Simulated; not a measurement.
The structure is an experimental refinement, used without relaxation.

An input for TiSb2: DFT, PBE, all-electron LAPW, scalar-relativistic.

Command: `dft run input.yaml --threads 2 --pin off --max-ram 6144MiB --backend cpu --events-out ev --progress --plain --runs-dir out` The run took 26 s on 2 threads of AMD EPYC 9R45 (Zen 5), on a shared host.

```yaml
crystal:
  lattice:
    - [-3.3264, 3.3264, 2.90355]
    - [3.3264, -3.3264, 2.90355]
    - [3.3264, 3.3264, -2.90355]
  atoms:
    - { symbol: Ti, position: [0.25, 0.25, 0.0] }
    - { symbol: Ti, position: [0.75, 0.75, 0.0] }
    - { symbol: Sb, position: [0.65159, 0.15159, 0.80318] }
    - { symbol: Sb, position: [0.15159, 0.34841, 0.5] }
    - { symbol: Sb, position: [0.34841, 0.84841, 0.19682] }
    - { symbol: Sb, position: [0.84841, 0.65159, 0.5] }
kpoints:
  mp_grid: { grid: [7, 7, 7] }
  band_path:
    path:
      - [0.0, 0.0, 0.0]
      - [0.0, 0.0, 0.5]
      - [-0.5, 0.5, 0.5]
      - [0.0, 0.0, 0.0]
      - [0.4404801318, 0.4404801318, -0.4404801318]
      - [-0.4404801318, 0.5595198682, 0.4404801318]
      - [-0.5, 0.5, 0.5]
      - [0.0, 0.0, 0.5]
      - [0.25, 0.25, 0.25]
    npoints: 14
scf:
  occupations: { method: fermi_dirac, width: 0.03 }
hamiltonian:
  xc: pbe
  pseudopotentials: { kind: all_electron, lapw: { basis_error: 0.001 } }
output:
  forces: true
  stress: true
  eigenvalues: true
  populations: true
  dos: { projected: true, de: 0.2, e_range: [-14, 8] }
```

Set-up and iterations as logged by the program (the results part is left out, to be predicted):

```
Ti: projections on atomic orbitals take those of the free atom 1s2 2s2 2p6 3s2 3p6 3d2 4s2, of charge +0.00 (hamiltonian.pseudopotentials.projection_atoms)
Sb: projections on atomic orbitals take those of the free atom 1s2 2s2 2p6 3s2 3p6 3d10 4s2 4p6 4d10 5s2 5p3, of charge +0.00 (hamiltonian.pseudopotentials.projection_atoms)
LAPW: plane waves up to 7.964 Å⁻¹, error target 1.0e-3 eV per atom; small_component_spin mean_spin; Ti in spheres of 1.426 Å, 12 of its electrons in bands, Dirac shells []; Sb in spheres of 1.426 Å, 23 of its electrons in bands, Dirac shells []
Engine: dft
Pseudopotentials: kind: all_electron
Pseudopotential: Ti, LAPW, valence charge 12, Koelling and Harmon's equation, gaussian nucleus
Pseudopotential: Sb, LAPW, valence charge 23, Koelling and Harmon's equation, gaussian nucleus
Functional definition: PBE
  parameter kappa = 0.804
  parameter beta = 0.06672455060314922
  exchange = pbe_x(kappa = kappa, mu = beta*pi^2/3)
  correlation = pbe_c(beta = beta)
Crystal: 6 atoms, lattice volume = 128.510 Å³
Basis set: ecut = 241.6636064662604 eV, 1091 PW (Γ), exchange–correlation at level 2
Bands: 70, of which v1, the nominal top of the filled ones, is band 58 counted from 1 (57 counted from 0)
Symmetry: 16 space group operations
Space group: I4/mcm (ITA 140), of the structure as read, at distance tolerance 5.0e-5 Å
k-points: 40 of 343
Non-local potential: Ti, projectors of the file, none
Non-local potential: Sb, projectors of the file, none
Initial density: superposition of atomic densities (chi_scale 0.1, normalization cell, long waves kept (reshape's long-wave potential 0.00 eV rms))
Initial wavefunctions: plane waves of lowest kinetic energy (no species holds an atomic orbital)
Functional: x = pbe(κ = 0.804, μ = 0.2195149727645171), c = pbe(β = 0.06672455060314922)
iter 1 solved again at ethr=4.65e-3 eV; its pass at ethr=1.00e-1 eV (dr2=5.40e0 eV) is discarded
SCF iter   1: F=—  HF=-751942.920582 eV  |F-HF|=—  |Δ(HF+E_count)|=         —  Δρ=3.32e-2  dr2=5.40e0  ethr=4.65e-3  ⟨swp⟩=2.0  Hψ=17840  notcnv=0
iter 2 solved again at ethr=3.51e-4 eV; its pass at ethr=4.65e-3 eV (dr2=4.07e-1 eV) is discarded
SCF iter   2: F=—  HF=-751942.312584 eV  |F-HF|=—  |Δ(HF+E_count)|=   6.08e-1  Δρ=1.74e-2  dr2=4.07e-1  ethr=3.51e-4  ⟨swp⟩=2.0  Hψ=14629  notcnv=0
SCF iter   3: F=—  HF=-751941.992609 eV  |F-HF|=—  |Δ(HF+E_count)|=   3.20e-1  Δρ=1.57e-2  dr2=1.18e0  ethr=3.51e-4  ⟨swp⟩=3.0  Hψ=8683  notcnv=0
SCF iter   4: F=—  HF=-751941.805679 eV  |F-HF|=—  |Δ(HF+E_count)|=   1.87e-1  Δρ=6.23e-3  dr2=1.06e-1  ethr=3.51e-4  ⟨swp⟩=2.4  Hψ=8502  notcnv=0
SCF iter   5: F=—  HF=-751941.768867 eV  |F-HF|=—  |Δ(HF+E_count)|=         —  Δρ=2.51e-3  dr2=9.32e-3  ethr=9.18e-5  ⟨swp⟩=2.0  Hψ=8441  notcnv=0
the basis was enlarged: its passes take 891.0 KiB over the memory plan, 2 of 2 planned eigensolver slots
SCF iter   6: F=—  HF=-751941.761755 eV  |F-HF|=—  |Δ(HF+E_count)|=   7.11e-3  Δρ=6.80e-4  dr2=7.63e-4  ethr=8.04e-6  ⟨swp⟩=3.0  Hψ=8158  notcnv=0
SCF iter   7: F=—  HF=-751941.761717 eV  |F-HF|=—  |Δ(HF+E_count)|=   3.81e-5  Δρ=1.74e-4  dr2=6.01e-5  ethr=6.57e-7  ⟨swp⟩=2.0  Hψ=8012  notcnv=0
SCF iter   8: F=—  HF=-751941.761710 eV  |F-HF|=—  |Δ(HF+E_count)|=   6.56e-6  Δρ=3.25e-5  dr2=2.97e-6  ethr=5.18e-8  ⟨swp⟩=2.0  Hψ=8012  notcnv=0
SCF iter   9: F=—  HF=-751941.761709 eV  |F-HF|=—  |Δ(HF+E_count)|=   1.01e-6  Δρ=1.35e-5  dr2=2.43e-7  ethr=2.56e-9  ⟨swp⟩=2.0  Hψ=8012  notcnv=0
SCF iter  10: F=-751941.761709 eV  HF=-751941.761709 eV  |F-HF|=1.15e-7  |Δ(HF+E_count)|=   2.42e-8  Δρ=5.80e-6  dr2=9.19e-8  ethr=2.10e-10  ⟨swp⟩=2.0  Hψ=8012  notcnv=0
```

Q: What pressure will this run report?

A: 2.18 GPa (positive in compression).

Q: How large will the largest force be?

A: 0.162 eV/Å.

Q: Is there a band gap?

A: none: bands cross the Fermi level, a metal.
